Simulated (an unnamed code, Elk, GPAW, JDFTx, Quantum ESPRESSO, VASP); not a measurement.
**GaAs: 7 runs at one level of theory**

```
As Ga
1.0
     0.00000    2.82685    2.82685
     2.82685    0.00000    2.82685
     2.82685    2.82685    0.00000
As Ga
1 1
Direct
  0.75000 0.75000 0.75000
  0.00000 0.00000 0.00000
```

Alike in all runs: task band structure; functional LDA; k mesh 8 × 8 × 8; occupations fermi-dirac, width 0.05 eV; no spin polarisation; no spin-orbit coupling. LDA stands for any of its common fits. Pressure is positive in compression and, in plane waves, holds the error of the finite cutoff. Gaps are the smaller of the mesh's and the band path's.

```tsv
program and potentials	plane-wave cutoff (eV)	notes	band gap (eV)	pressure (GPa)
unnamed code, all-electron LAPW, scalar-relativistic	-	-	0.28	-1.87
JDFTx, PseudoDojo-SR-LDA-0.4.1-standard	1088	14 valence electrons an atom on average	0.28	-
GPAW, the program's PAW data sets (release 1.2.1) made for this functional	600	4 valence electrons an atom on average	0.36	-0.87
Quantum ESPRESSO, PseudoDojo 0.4.1 SR LDA standard	1088	14 valence electrons an atom on average	0.28	-2.11
Elk, all-electron APW+lo	-	-	0.28	-
GPAW, PAW data sets generated for this functional	600	4 valence electrons an atom on average	0.36	-0.87
VASP, LDA PAW files As, Ga_d, 520 eV	520	9 valence electrons an atom on average	?	?
```

Q: Estimate from the other rows what the run with VASP, LDA PAW files As, Ga_d, 520 eV gave.

A: Band gap 0.33 eV; pressure -1.62 GPa. The other rows, which needn't bracket it: band gap 0.28 to 0.36; pressure -2.11 to -0.87.

Time and hardware: LDA band structure in Quantum ESPRESSO, 68 s on one thread. Each time covers all that its run computed. The hosts were shared with other jobs. The unnamed code was a development build. The version of Quantum ESPRESSO was 7.5.
